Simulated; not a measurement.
# Choice of functional: Lu

```xyz
2
Lattice="3.5099 0.0000 0.0000 -1.7549 3.0397 0.0000 0.0000 0.0000 5.5666" Properties=species:S:1:pos:R:3 pbc="T T T"
Lu    0.0000    2.0264    1.3917
Lu    1.7549    1.0132    4.1749
```

Atom numbers follow the list: Lu1, Lu2.

The cell is COD entry 1538083, as deposited and not checked against the literature; nothing was relaxed.

No spin–orbit coupling, which matters for the heavy atoms here.

One fixed cell is solved with several functionals by full-potential LAPW, scalar-relativistically. A positive pressure means that the functional wants a larger cell.

Numerical set-up: a Γ-centred 13×13×8 k mesh, Fermi–Dirac smearing of 0.03 eV, basis error target 0.5 meV/atom, no spin polarisation.

Order the settings by the pressure that they give at this fixed cell, lowest first.
A. LDA
B. r²SCAN
C. PBE
D. PBEsol

A (-5.87 GPa), D (-3.38 GPa), B (-1.01 GPa), C (-0.90 GPa).

```tsv
setting	P (GPa)	lowest level at Γ above −25 eV, from the valence-band top or, without a gap, the Fermi level (eV)
PBE	-0.90	-5.98
LDA	-5.87	-5.97
PBEsol	-3.38	-5.99
r²SCAN	-1.01	-6.24
```

Run times: 4 timed runs behind this (inputs of 2 atoms) needed 47 to 53 s of wall time each, on one thread of Arm Neoverse V2 (where recorded). Launch command: `dft run input.yaml --threads 1 --pin off --max-ram 2048MiB --backend cpu --events-out ev --progress --plain --runs-dir out`. Some hosts were shared, so the times are rough. The program was a development build.
